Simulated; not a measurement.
GaIr: hydrostatic pressure series

Theory: DFT PBEsol, scalar-relativistic, plane waves, PAW. Run with 420 eV cutoff, 14×14×14 k-mesh, Gaussian smearing of 0.10 eV, no spin polarisation.

The relaxed crystal:

```yaml
crystal:
  lattice:
    - [3.01951, 0.00000, 0.00000]
    - [0.00000, 3.01951, 0.00000]
    - [0.00000, 0.00000, 3.01951]
  atoms:
    - { symbol: Ga, position: [0.00000, 0.00000, 0.00000] }
    - { symbol: Ir, position: [0.50000, 0.50000, 0.50000] }
```

Cell and atoms are relaxed at each pressure within the symmetry of the start, at zero temperature, so transitions that lower the symmetry aren't seen. The k-mesh given is that at zero pressure and may differ at others. a, b and c are the lengths of the cell vectors above. ΔH is E + PV over the energy at zero pressure.

Spin–orbit coupling is left out, which can shift energies with elements as heavy as these.

```tsv
P (GPa)	V (Å³/atom)	V/V0	a (Å)	b (Å)	c (Å)	ΔH (eV/atom)
-3	?	?	?	?	?	?
0	13.77	1.000	3.020	3.020	3.020	0.000
3	?	?	?	?	?	?
8	13.35	0.970	2.989	2.989	2.989	0.677
15	13.04	0.948	2.966	2.966	2.966	1.253
30	12.50	0.908	2.924	2.924	2.924	2.448
60	11.68	0.848	2.859	2.859	2.859	4.706
```

Problem. What stands in the row for -3 GPa?

Solution. V 13.94 Å³/atom; V/V0 1.013; a 3.033 Å; b 3.033 Å; c 3.033 Å; ΔH -0.259 eV/atom.

Problem. What stands in the row for 3 GPa?

Solution. V 13.60 Å³/atom; V/V0 0.988; a 3.008 Å; b 3.008 Å; c 3.008 Å; ΔH 0.256 eV/atom.

Cost: 7 of the runs behind this (inputs of 2 atoms) took 14 to 24 s of wall time each (median 15 s), on one thread of Arm Neoverse V1. Among them: PBEsol cell relaxation, 21 s. Launch command: `dft run input.yaml --threads 1 --pin off --max-ram 2560MiB --backend cpu --events-out ev --progress --plain --runs-dir out`. The hosts were shared, and the program was a development build.
